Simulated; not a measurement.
Here is a calculation.

File input.yaml:

```yaml
crystal:
  lattice:
    - [4.6332671542, 0.0, 0.0]
    - [-2.3166335771, 4.012527058, 0.0]
    - [0.0, 0.0, 7.60243218]
  atoms:
    - { symbol: Te, position: [0.6666666667, 0.3333333333, 0.87463544] }
    - { symbol: Te, position: [0.3333333333, 0.6666666667, 0.37463544] }
    - { symbol: Cd, position: [0.6666666667, 0.3333333333, 0.50036456] }
    - { symbol: Cd, position: [0.3333333333, 0.6666666667, 0.00036456] }
kpoints:
  mp_grid: { grid: [7, 7, 4] }
scf:
  occupations: { method: fermi_dirac, width: 0.05 }
hamiltonian:
  xc: pbesol
  pseudopotentials: { kind: all_electron, lapw: { basis_error: 0.002 } }
output:
  forces: true
  stress: true
relax:
  f_tol: 0.01
  max_steps: 60
  cell: { p_target: 10 }
```

Potentials or basis: all-electron LAPW, scalar-relativistic.

Launch:

```console
$ dft run input.yaml --threads 2 --pin off --max-ram 8192MiB --backend cpu --events-out ev --progress --plain --runs-dir out
```

Q: Predict the band gap on the k mesh.

A: 1.16 eV.

Q: Estimate the space group after relaxing (to 0.05 Å).

A: P6_3mc (No. 186).

Step by step:
| step | energy change (eV) | largest force (eV/Å) | volume (Å³) |
| --- | --- | --- | --- |
| 1 | 0.0000 | 0.0057 | 141.34 |
| 2 | 0.2472 | 0.0185 | 121.71 |
| 3 | 0.6664 | 0.0231 | 114.04 |
| 4 | 0.5260 | 0.0124 | 116.14 |
| 5 | 0.5361 | 0.0015 | 115.98 |
| 6 | 0.5361 | 0.0015 | 115.98 |

Caveat: the volume moved by over 15 %; spin-orbit coupling is left out, which moves the levels of the heavy elements; an odd mesh through Γ misses points on the zone boundary, where band edges often lie.

Time and hardware: the PBEsol cell relaxation behind this (4 atoms in its input) needed 2 min on 2 threads of Arm Neoverse V2, with a peak memory of 0.5 GiB. The host was shared with other jobs. The program was a development build.
